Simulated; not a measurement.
NbRh:

```
Rh Nb
1.0
     2.84200    0.00000    0.00000
     0.00000    2.84200    0.00000
     0.00000    0.00000    3.80900
Rh Nb
1 1
Direct
  0.50000 0.50000 0.50000
  0.00000 0.00000 0.00000
```

Base run:

- Program: an electronic-structure code
- Functional: PBEsol
- Potentials or basis: built-in PAW
- Cutoff: 420 eV
- Density cutoff: 1680 eV
- k mesh: 9 × 9 × 7
- Occupations: fermi-dirac, width 0.05 eV
- Spin: spin-orbit coupling, no magnetisation

Its results: band gap on the k mesh none (metal or under the smearing width); pressure -1.0 GPa.

Problem. After a change of settings the same cell gave: band gap on the k mesh none (metal or under the smearing width); pressure -0.4 GPa. Which change was it?
A. functional from PBEsol to LDA; spin from spin-orbit coupling, no magnetisation to no spin polarisation; potential files from those of the base run to others of the same set
B. functional from PBEsol to BLYP; spin from spin-orbit coupling, no magnetisation to no spin polarisation; potential files from those of the base run to others of the same set
C. k mesh from 9 × 9 × 7 to 7 × 7 × 5
D. functional from PBEsol to r2SCAN; cutoff from 420 eV to 500 eV; density cutoff from 1680 eV to 2000 eV; spin from spin-orbit coupling, no magnetisation to no spin polarisation; potential files from those of the base run to others of the same set

Solution. C.

Caveats: the PAW data sets come from PBE, with cores solved anew for the run's functional, which leaves a small shift of forces and pressure.

Not every run made on this cell is shown here.

Run times: 9 timed runs behind this (inputs of 2 atoms) needed 1.6 to 32 s of wall time each (median 5.9 s), on 2 threads of Arm Neoverse V1 or Arm Neoverse V2. Among them: PBEsol single point, 1.6 s; PBEsol band structure, 2.1 s; LDA band structure with spin-orbit coupling, 11 s; r2SCAN band structure with spin-orbit coupling, 32 s. The times give a sense of scale, and aren't a controlled comparison. The hosts were shared with other jobs. The program was a development build.
